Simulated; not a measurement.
# Calculated field gradients at the nuclei for LiAlSi2H2O7

The cell is a Materials Project structure (computed, not necessarily an observed phase), atoms as given.

```cif
data_structure
_symmetry_space_group_name_H-M 'P 1'
_symmetry_Int_Tables_number 1
_cell_length_a 4.9921
_cell_length_b 7.7057
_cell_length_c 8.6997
_cell_angle_alpha 114.408
_cell_angle_beta 90.092
_cell_angle_gamma 90.052
_cell_volume 304.74
loop_
_atom_site_label
_atom_site_type_symbol
_atom_site_fract_x
_atom_site_fract_y
_atom_site_fract_z
_atom_site_occupancy
Li1 Li 0.86897 0.12467 0.30061 1
Li2 Li 0.36689 0.85383 0.68835 1
Al3 Al 0.87435 0.06299 0.62023 1
Al4 Al 0.36718 0.09319 0.09997 1
Si5 Si 0.30152 0.51382 0.10874 1
Si6 Si 0.37508 0.93733 0.38050 1
Si7 Si 0.80255 0.49709 0.89669 1
Si8 Si 0.86733 0.90300 0.89354 1
H9 H 0.67544 0.46286 0.48559 1
H10 H 0.79644 0.45746 0.32010 1
H11 H 0.17355 0.51365 0.51590 1
H12 H 0.29921 0.52921 0.68394 1
O13 O 0.32995 0.56709 0.59114 1
O14 O 0.18636 0.95764 0.91318 1
O15 O 0.83428 0.67454 0.84156 1
O16 O 0.73961 0.94122 0.73654 1
O17 O 0.89129 0.30689 0.73995 1
O18 O 0.19729 0.97123 0.54838 1
O19 O 0.24292 0.04237 0.26847 1
O20 O 0.70912 0.02686 0.07017 1
O21 O 0.33450 0.33595 0.15773 1
O22 O 0.98691 0.53684 0.06469 1
O23 O 0.39486 0.70614 0.26988 1
O24 O 0.67820 0.01918 0.43845 1
O25 O 0.48583 0.49089 0.94500 1
O26 O 0.83062 0.41363 0.40889 1
```

Atom numbers follow the list; atoms alike are taken as one site, whose name carries the number of the first.

The numbers come from a DFT calculation (PBE, plane waves and PAW, scalar-relativistic, 420 eV cutoff, Γ-centred 5×3×3 k-points, Fermi–Dirac smearing 0.02 eV).

C_Q = eQV_zz/h, which is 24.18 MHz for Q = 1 b and V_zz = 10²¹ V/m²; η = (V_xx − V_yy)/V_zz.

Li-6: I = 1, Q = -0.8080 mb; ²⁷Al: I = 5/2, Q = 146.6 mb; ²H: I = 1, Q = 2.858 mb; ¹⁷O: I = 5/2, Q = -25.58 mb. Quadrupole moments are those of Pyykkö's year-2017 table.

```csv
site,atoms (order as listed),first shell,"V_xx, V_yy, V_zz (10²¹ V/m²)",η,C_Q (MHz)
Li1,1,4 O at 1.95–2.04 Å; also 2 O at 3.18–3.29 Å,"-0.009, -0.041, 0.050",0.64,-0.001
Li2,2,4 O at 1.96–2.02 Å; also 3 O at 3.20–3.33 Å,"-0.002, -0.044, 0.045",0.93,-0.001
Al3,3,4 O at 1.73–1.77 Å,"0.28, 0.61, -0.90",0.36,-3.17
Al4,4,4 O at 1.73–1.78 Å,"0.24, 0.68, -0.92",0.47,-3.25
Si5,5,4 O at 1.60–1.64 Å,"0.73, 1.16, -1.89",0.23,–
Si6,6,4 O at 1.64 Å,"-0.41, -0.55, 0.96",0.15,–
Si7,7,4 O at 1.60–1.64 Å,"0.82, 1.16, -1.98",0.17,–
Si8,8,4 O at 1.63–1.64 Å,"-0.23, -0.44, 0.67",0.31,–
H9,9,1 O at 0.99 Å; also 1 O at 1.96 Å,"-1.46, -1.87, 3.33",0.12,0.230
H10,10,1 O at 0.98 Å,"-1.79, -2.19, 3.98",0.10,0.275
H11,11,1 O at 0.99 Å; also 1 O at 1.95 Å,"-1.45, -1.86, 3.32",0.12,0.229
H12,12,1 O at 0.98 Å,"-1.78, -2.18, 3.96",0.10,0.274
O13,13,"2 H at 0.98–0.99 Å, 1 Li at 2.02 Å; also 1 H at 1.96 Å","1.36, 12.58, -13.93",0.81,8.62
O14,14,"1 Si at 1.64 Å, 1 Al at 1.77 Å, 1 Li at 2.00 Å","-1.10, -5.10, 6.20",0.65,-3.83
O15,15,"2 Si at 1.63 Å, angle 150°; also 1 Li at 3.26 Å","-4.30, -5.18, 9.48",0.09,-5.86
O16,16,"1 Si at 1.64 Å, 1 Al at 1.77 Å, 1 Li at 1.96 Å; also 1 Li at 3.20 Å","-1.37, -5.13, 6.50",0.58,-4.02
O17,17,"1 Si at 1.60 Å, 1 Al at 1.73 Å, angle 152°","-3.12, -4.21, 7.32",0.15,-4.53
O18,18,"1 Si at 1.64 Å, 1 Al at 1.77 Å, 1 Li at 1.98 Å","-1.22, -5.46, 6.68",0.64,-4.13
O19,19,"1 Si at 1.64 Å, 1 Al at 1.78 Å, 1 Li at 1.96 Å; also 1 Li at 3.18 Å","-1.56, -5.25, 6.81",0.54,-4.21
O20,20,"1 Si at 1.64 Å, 1 Al at 1.77 Å, 1 Li at 1.99 Å","-1.21, -5.19, 6.40",0.62,-3.96
O21,21,"1 Si at 1.60 Å, 1 Al at 1.73 Å, angle 151°","-3.51, -3.79, 7.31",0.04,-4.52
O22,22,"2 Si at 1.64 Å, angle 138°","-3.06, -5.96, 9.02",0.32,-5.58
O23,23,"2 Si at 1.63–1.64 Å, angle 150°; also 1 Li at 3.34 Å","-3.95, -5.68, 9.63",0.18,-5.95
O24,24,"1 Si at 1.64 Å, 1 Al at 1.77 Å, 1 Li at 1.95 Å","-1.32, -5.36, 6.69",0.60,-4.14
O25,25,"2 Si at 1.64 Å, angle 139°","-2.89, -6.15, 9.04",0.36,-5.59
O26,26,"2 H at 0.98–0.99 Å, 1 Li at 2.04 Å; also 1 H at 1.95 Å","1.38, 12.58, -13.96",0.80,8.63
```

At O15, O17, O21, O22, O23 and O25 V_zz runs parallel to the line that joins its two neighbours (within 6°) in each case. At H9, H10, H11 and H12 V_zz points along its bond to O (within 3°) in each case. At O18 V_zz points along its shortest bond, to Si (within 12°).

Si has no stable isotope with a ground-state quadrupole moment in the table, so no C_Q is given.

With these PAW files V_zz is typically within 2 to 3 % of all-electron values, but misses above 10 % occur on Li. The lattice is static: at room temperature water may turn and average the couplings of its hydrogen.

The run behind this (26 atoms in its input) took 3 min of wall time on one thread of Intel Xeon at 2.5 GHz (Skylake/Cascade Lake), with a peak memory of 0.79 GiB. The command was `dft run input.yaml --threads 1 --pin off --max-ram 3072MiB --backend cpu --events-out ev --progress --plain --runs-dir out`. The host was shared with other jobs. The program was a development build.
